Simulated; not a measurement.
SmO:

```
Sm O
1.0
     0.00000    2.51600    2.51600
     2.51600    0.00000    2.51600
     2.51600    2.51600    0.00000
Sm O
1 1
Direct
  0.00000 0.00000 0.00000
  0.50000 0.50000 0.50000
```

Alike in all runs: program unnamed; functional PBEsol; potentials or basis built-in PAW; cutoff 420 eV (not typed: the program's choice for these potentials); k mesh 9 × 9 × 9; occupations fermi-dirac, width 0.05 eV.

The same cell was started in several ways:

```tsv
start	free energy over the lowest (meV/atom)	net moment (μB)	site or absolute moments (μB)	gap
collinear spin, random start of up to 5.18 μB	0.0	5.85	Sm +5.47; O -0.09	none (metal or under the smearing width)
collinear spin, ferromagnetic start of up to 5 μB	0.0	5.85	Sm +5.47; O -0.09	none (metal or under the smearing width)
collinear spin, ferromagnetic start of up to 6.5 μB	0.0	5.85	Sm +5.47; O -0.09	none (metal or under the smearing width)
no spin polarisation	2212.0	-	-	none (metal or under the smearing width)
```

Allowing spin polarisation gains 2212 meV/atom. A still lower state may exist.

Caveats: without U or exact exchange the f levels are misplaced, which can close gaps and shift moments and volumes; the magnetic or orbital state may not be the lowest (some runs); spin-orbit coupling is left out, which moves the levels of the heavy elements (some runs).

Cost: 4 timed runs behind this (PBEsol single point; inputs of 2 atoms) took 0.91 to 6.4 s of wall time each, on 2 threads of Arm Neoverse V1. Launch command: `dft run input.yaml --threads 2 --pin off --max-ram 5632MiB --backend cpu --events-out ev --progress --plain --runs-dir out`. The hosts were shared, so the times are rough. The program was a development build.
